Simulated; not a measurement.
# One geometry of Ti$_{5}$Al$_{2}$C$_{3}$, one setting changed: functional

Method: plane-wave DFT with PAW. The atoms stay where they are, in a cell that isn't relaxed at these levels; pressure is positive in compression.

```
Ti Al C
1.0
     1.53657    0.88714   16.20627
    -1.53657    0.88714   16.20627
     0.00000   -1.77428   16.20627
Ti Al C
5 2 3
Direct
  0.50000 0.50000 0.50000
  0.78481 0.78481 0.78481
  0.69015 0.69015 0.69015
  0.30985 0.30985 0.30985
  0.21519 0.21519 0.21519
  0.59610 0.59610 0.59610
  0.40390 0.40390 0.40390
  0.86002 0.86002 0.86002
  0.13998 0.13998 0.13998
  0.00000 0.00000 0.00000
```

```
occupation rule : Gaussian smearing, 0.1 eV
spin treatment  : unpolarised
```

```csv
functional,mesh,cutoff (eV),gap on mesh (eV),P (GPa),largest force (eV/Å)
PBE,12×12×12,420,metal,0.4,0.172
LDA,12×12×12,420,metal,-8.5,0.385
```

Question: What do the runs give for PBEsol, r2SCAN?

Answer: They give:

```
functional mesh cutoff (eV) gap on mesh (eV) P (GPa) largest force (eV/Å)
    PBEsol  12×12×12          420             metal     -4.3                 0.184
    r2SCAN  12×12×12          500             metal     -1.0                 0.173
```

Wall times with 10 atoms in the input: PBEsol single point, 71 s; LDA single point, 72 s; PBE single point, 98 s; r2SCAN single point, 3.5 min. They ran on 2 threads of Arm Neoverse N1 or Intel Xeon at 2.5 GHz (Skylake/Cascade Lake). Each time covers all that its run computed. The hosts were shared with other jobs. The program was a development build.
